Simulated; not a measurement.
Two states of GdMg

```yaml
crystal:
  lattice:
    - [3.87491, 0.00000, 3.87491]
    - [0.00000, 3.87491, 0.00000]
    - [3.87491, 0.00000, -3.87491]
  atoms:
    - { symbol: Mg, position: [0.00000, 0.50000, 0.50000] }
    - { symbol: Mg, position: [0.50000, 0.50000, 0.00000] }
    - { symbol: Gd, position: [0.00000, 0.00000, 0.00000] }
    - { symbol: Gd, position: [0.50000, 0.00000, 0.50000] }
```

Level: PBE; 420 eV; 5×6×5 Γ-centred mesh; fermi-dirac occupations (width 0.1 eV); the program, fixed geometry.

State A: Gd3 up, Gd4 down (collinear spin). State B: Gd3 up, Gd4 up (collinear spin).

Which state is lower, and how do they differ?

State B is lower by 7.1 meV an atom at zero smearing; in free energy at this smearing B lies -3.6 meV an atom from A. So small a gap isn't resolved on this mesh where a state is a metal.

```
state  free energy (meV/atom)  largest moment in a small sphere (μB)  net moment (μB/cell)  gap on mesh (eV)  pressure (GPa)  largest force (eV/Å)
    A                     3.6                                   7.16                  0.00             metal            -0.9                  0.00
    B                     0.0                                   7.17                 15.11             metal            -0.9                  0.00
```

Origin: a database entry at a rescaled volume. Caveats: f shells without a U or exact exchange are poorly placed.

Of two timed runs behind this (inputs of 4 atoms), the shorter took 46 s of wall time and the longer 47 s, on one thread (processor not recorded). Launch command: `dft run input.yaml --threads 1 --pin off --max-ram 2560MiB --backend cpu --events-out ev --progress --plain --runs-dir out`. The program was a development build.
